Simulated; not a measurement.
Set up this calculation, as the native input.

```
Task                : single point
Functional          : PBE
Potentials or basis : built-in PAW
Cutoff              : 250 eV
Density cutoff      : 1000 eV
k mesh              : 5 × 5 × 5
Occupations         : fermi-dirac, width 0.05 eV
Spin                : no spin polarisation
```

SiO2:

```
Si O
1.0
     3.97557    2.29530    2.61654
    -3.97557    2.29530    2.61654
     0.00000   -4.59060    2.61654
Si O
3 6
Cartesian
  -0.8574 -1.4851 3.9248
  -0.8574 1.4851 3.9248
  1.7148 0.0000 3.9248
  -1.3237 2.2953 2.6165
  2.6496 -0.0013 2.6165
  -1.3259 -2.2940 2.6165
  0.7574 1.3118 3.9248
  0.7574 -1.3118 3.9248
  -1.5148 0.0000 3.9248
```

The cell comes from a database or a generator and needn't be the stable form of this composition.

The input as run:

input.yaml

```yaml
crystal:
  lattice:
    - [3.9755720963, 2.29529762, 2.6165425814]
    - [-3.9755720963, 2.29529762, 2.6165425814]
    - [0.0, -4.59059524, 2.6165425814]
  atoms:
    - { symbol: Si, position: [0.28432908, 0.5, 0.71567092] }
    - { symbol: Si, position: [0.5, 0.71567092, 0.28432908] }
    - { symbol: Si, position: [0.71567092, 0.28432908, 0.5] }
    - { symbol: O, position: [0.333518335, 0.666481665, 0.0] }
    - { symbol: O, position: [0.666481665, 0.0, 0.333518335] }
    - { symbol: O, position: [0.0, 0.333518335, 0.666481665] }
    - { symbol: O, position: [0.69051177, 0.5, 0.30948823] }
    - { symbol: O, position: [0.5, 0.30948823, 0.69051177] }
    - { symbol: O, position: [0.30948823, 0.69051177, 0.5] }
hamiltonian:
  xc: pbe
  pseudopotentials: { kind: paw }
kpoints:
  mp_grid: { grid: [5, 5, 5] }
scf:
  occupations: { method: fermi_dirac, width: 0.05 }
basis:
  ecutwfc: "250 eV"
output:
  forces: true
  stress: true
  eigenvalues: true
```

Potentials or basis: built-in PAW.

Run with:

```console
$ dft run input.yaml --threads 4 --pin off --max-ram 11264MiB --backend cpu --events-out ev --progress --plain --runs-dir out
```

Results of the run:

```
Pressure               : 6.3 GPa
Largest force          : 0.770 eV/Å
Band gap on the k mesh : 5.59 eV, indirect (least direct gap 5.60 eV)
```

Caveat: odd divisions of the mesh miss points on the zone boundary, where band edges often lie, so the gap on the mesh can be too wide; the pressure holds a Pulay correction of +57.9 GPa for the finite cutoff; the cutoff lies under the one recommended for these potentials.

Wall time 0.86 s on 4 threads of Intel(R) Xeon(R) Platinum 8375C CPU @ 2.90GHz (Ice Lake), on a shared host, peak memory 0.4 GiB.
